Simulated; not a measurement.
The system is ReSe2.

```
CELL_PARAMETERS angstrom
6.60650 0.00000 0.00000
-3.25054 5.88107 0.00000
-1.73319 -1.20207 6.38798
ATOMIC_POSITIONS crystal
Re 0.25260 0.69730 0.50570
Re 0.74740 0.30270 0.49430
Re 0.69620 0.69800 0.50630
Re 0.30380 0.30200 0.49370
Se 0.01070 0.87790 0.29110
Se 0.98930 0.12210 0.70890
Se 0.01700 0.63800 0.77800
Se 0.98300 0.36200 0.22200
Se 0.51250 0.64000 0.77720
Se 0.48750 0.36000 0.22280
Se 0.51070 0.87790 0.29110
Se 0.48930 0.12210 0.70890
```

Base run:

```yaml
Program: an electronic-structure code
Functional: LDA
Potentials_or_basis: built-in PAW
Cutoff: 420 eV
Density_cutoff: 1680 eV
k_mesh: 5 × 5 × 4
Occupations: fermi-dirac, width 0.05 eV
Spin: no spin polarisation
```

Its results: band gap on the k mesh 0.69 eV, indirect (least direct gap 0.87 eV); largest force 2.282 eV/Å.

The run is repeated on the same cell with these changes: functional from LDA to HSE06; k mesh from 5 × 5 × 4 to 4 × 4 × 4. What comes out?

Band gap on the k mesh 1.26 eV, indirect (least direct gap 1.46 eV); largest force 2.355 eV/Å.

Several settings changed at once, so the effect can't be laid on one alone.

Caveats: spin-orbit coupling is left out, which moves the levels of the heavy elements; the PAW data sets come from PBE, with cores solved anew for the run's functional, which leaves a small shift of forces and pressure; forces of over 1 eV/Å show positions far from the minimum, so gaps and moduli don't describe the material at rest.

Not every run made on this cell is shown here.

Wall-clock times with 12 atoms in the input: LDA band structure, 1.7 min on 4 threads of Intel Xeon at 2.5 GHz (Skylake/Cascade Lake); HSE06 single point, 3.2 min on one NVIDIA H100 GPU, with 2 threads of AMD EPYC 7R13 (Zen 3). This isn't a like-for-like benchmark. The hosts were shared, and the program was a development build.
